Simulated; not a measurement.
## Zr on a Sn site in SnO$_{2}$

All numbers below come from DFT PBE, scalar-relativistic, plane waves, PAW. (420 eV cutoff, 2×2×2 k-mesh, shifted by half a step, Gaussian smearing of 0.01 eV, collinear spin in charge +1, -1 alone)

Host crystal, relaxed:

```
Sn O
1.0
     4.82652    0.00000    0.00000
     0.00000    4.82837    0.00000
     0.00000    0.00000    3.23817
Sn O
2 4
Cartesian
  2.4133 2.4142 1.6191
  0.0000 0.0000 0.0000
  1.4793 1.4807 0.0000
  3.8926 0.9335 1.6191
  0.9339 3.8949 1.6191
  3.3472 3.3477 0.0000
```

Supercell of 48 atoms, rows in host cell vectors: 1 -1 -2; 1 1 2; -1 -1 2. Atoms relax at the host's cell, keeping the symmetry that the supercell leaves at the site. The cell is small, so energies carry finite-size errors of tenths of an eV. The host's Kohn–Sham gap is 0.68 eV.

Defect: Zr on a Sn site, charge +1.

Command:

```bash
dft run input.yaml --threads 4 --pin off --max-ram 6144MiB --backend cpu --events-out ev --progress --plain --runs-dir out
```

The input:

```yaml
crystal:
  lattice:
    - [4.8265176449, -4.828367602, -6.4763333165]
    - [4.8265176449, 4.828367602, 6.4763333165]
    - [-4.8265176449, -4.828367602, 6.4763333165]
  atoms:
    - { symbol: Zr, position: [0.5, 0.375, 0.375], spin: 0.143 }
    - { symbol: Sn, position: [0.5, 0.6256569817, 0.6256569817] }
    - { symbol: Sn, position: [0.0, 0.375, 0.875] }
    - { symbol: Sn, position: [0.0, 0.6249998736, 0.1249998736] }
    - { symbol: Sn, position: [0.0, 0.875, 0.375] }
    - { symbol: Sn, position: [0.0, 0.1250001264, 0.6250001264] }
    - { symbol: Sn, position: [0.5, 0.875, 0.875] }
    - { symbol: Sn, position: [0.5, 0.1243430183, 0.1243430183] }
    - { symbol: Sn, position: [0.5000004726, -0.0004874121, 0.4996843037] }
    - { symbol: Sn, position: [0.5000004726, 0.250316169, 0.7504878847] }
    - { symbol: Sn, position: [0.9977712162, -0.0009797512, 0.9990209236] }
    - { symbol: Sn, position: [0.9977712162, 0.2487502926, 0.2487509674] }
    - { symbol: Sn, position: [1.0022287838, 0.5012497074, 0.5012490326] }
    - { symbol: Sn, position: [1.0022287838, 0.7509797512, 0.7509790764] }
    - { symbol: Sn, position: [0.4999995274, 0.499683831, 0.9995121153] }
    - { symbol: Sn, position: [0.4999995274, 0.7504874121, 0.2503156963] }
    - { symbol: O, position: [0.4999354621, 0.1516685733, 0.3461701185], spin: 0.143 }
    - { symbol: O, position: [0.4999354621, 0.4037653436, 0.5982668888], spin: 0.143 }
    - { symbol: O, position: [0.9995021142, 0.1530405453, 0.8465972131] }
    - { symbol: O, position: [0.9995021142, 0.4029049012, 0.0964615689] }
    - { symbol: O, position: [1.0003503682, 0.6534645587, 0.3470212803] }
    - { symbol: O, position: [1.0003503682, 0.9033290879, 0.5968858095] }
    - { symbol: O, position: [0.4999257186, 0.6533552718, 0.8469409222] }
    - { symbol: O, position: [0.4999257186, 0.9029847964, 0.0965704468] }
    - { symbol: O, position: [0.8093339501, 0.5296337896, 0.5297001604], spin: 0.143 }
    - { symbol: O, position: [0.8064956156, 0.7775414866, 0.7776126391] }
    - { symbol: O, position: [0.306752486, 0.5276045305, 0.0291479555] }
    - { symbol: O, position: [0.3059243808, 0.7779238799, 0.2780004291] }
    - { symbol: O, position: [0.3067535565, 0.0290769562, 0.5276766003] }
    - { symbol: O, position: [0.3059243808, 0.2779239517, 0.7780005009] }
    - { symbol: O, position: [0.8044402988, 0.02718199, 0.0272583088] }
    - { symbol: O, position: [0.8064956156, 0.2788829765, 0.278954129] }
    - { symbol: O, position: [0.1906660499, 0.2203662104, 0.2202998396], spin: 0.143 }
    - { symbol: O, position: [0.1935043844, 0.4711170235, 0.471045871] }
    - { symbol: O, position: [0.693247514, 0.2223954695, 0.7208520445] }
    - { symbol: O, position: [0.6940756192, 0.4720760483, 0.9719994991] }
    - { symbol: O, position: [0.6932464435, 0.7209230438, 0.2223233997] }
    - { symbol: O, position: [0.6940756192, 0.9720761201, 0.4719995709] }
    - { symbol: O, position: [0.1955597012, 0.72281801, 0.7227416912] }
    - { symbol: O, position: [0.1935043844, 0.9724585134, 0.9723873609] }
    - { symbol: O, position: [0.5000645379, 0.3462346564, 0.1517331112], spin: 0.143 }
    - { symbol: O, position: [0.5000645379, 0.5983314267, 0.4038298815], spin: 0.143 }
    - { symbol: O, position: [0.0004978858, 0.3470950988, 0.6535384311] }
    - { symbol: O, position: [0.0004978858, 0.5969594547, 0.9034027869] }
    - { symbol: O, position: [-0.0003503682, 0.8466709121, 0.1531141905] }
    - { symbol: O, position: [-0.0003503682, 0.0965354413, 0.4029787197] }
    - { symbol: O, position: [0.5000742814, 0.8470152036, 0.6534295532] }
    - { symbol: O, position: [0.5000742814, 0.0966447282, 0.9030590778] }
  host:
    lattice:
      - [4.8265176449, 0.0, 0.0]
      - [0.0, 4.828367602, 0.0]
      - [0.0, 0.0, 3.2381666583]
    atoms:
      - { symbol: Sn, position: [0.5, 0.5, 0.5] }
      - { symbol: Sn, position: [0.0, 0.0, 0.0] }
      - { symbol: O, position: [0.3064962478, 0.3066616295, 0.0] }
      - { symbol: O, position: [0.8064962478, 0.1933383705, 0.5] }
      - { symbol: O, position: [0.1935037522, 0.8066616295, 0.5] }
      - { symbol: O, position: [0.6935037522, 0.6933383705, 0.0] }
total_charge: 1
basis:
  ecutwfc: 420
  xc_grid: 2
kpoints:
  mp_grid: { grid: [2, 2, 2], shift: [0.5, 0.5, 0.5] }
hamiltonian:
  xc: pbe
scf:
  occupations: { method: gaussian, width: 0.01 }
output:
  forces: true
  stress: false
  eigenvalues: true
  populations: true
  charged_corrections:
    defect_position: [0.5, 0.375, 0.375]
    epsilon: [[14.0283, 0.0, 0.0], [0.0, 14.0284, 0.0], [0.0, 0.0, 10.8953]]
  write_density: true
  write_potential: true
  elf: true
  volumetric_format: npy
magnetization:
  spin_polarized: true
relax:
  adjacent_minimum: "off"
  f_tol: 0.025
  max_steps: 45
```

From the output:

```
Warning: RAYON_NUM_THREADS=4 ignored (pool sized by the plan → 4); use --threads N
Crystal: 48 atoms, lattice volume = 603.703 Å³
Basis set: ecut = 420 eV, 11809 PW (Γ), exchange–correlation on 128×128×128 points (8 copies of the dense FFT grid, shifted against one another)
Bands: 256, of which v1, the nominal top of the filled ones, is band 207 counted from 1 (206 counted from 0)
Symmetry: 4 space group operations
Space group: C2/m (ITA 12), of the structure as read, at distance tolerance 8.5e-5 Å
k-points: 4 of 8
relax step   1: F+E_penalty+E_count = -112717.02523841 eV  Δ(F+E_penalty+E_count) = +0.000e0 eV  max|allowed force component| = 2.479e-2 eV/Å  Δτ_max = 0.0000 Å
relax step   2: F+E_penalty+E_count = -112717.02523973 eV  Δ(F+E_penalty+E_count) = -1.321e-6 eV  max|allowed force component| = 2.489e-2 eV/Å  Δτ_max = 0.0000 Å
SCF converged after 5 iterations
Free energy (F): -112717.025240 eV
E sigma→0 (E₀):  -112717.025236 eV
Fermi energy:    8.460344 eV
```

The relaxation gained 0.00 eV in 2 steps. It took 2.2 min on 4 threads of Arm Neoverse V1 (shared host), peak memory 3.2 GiB.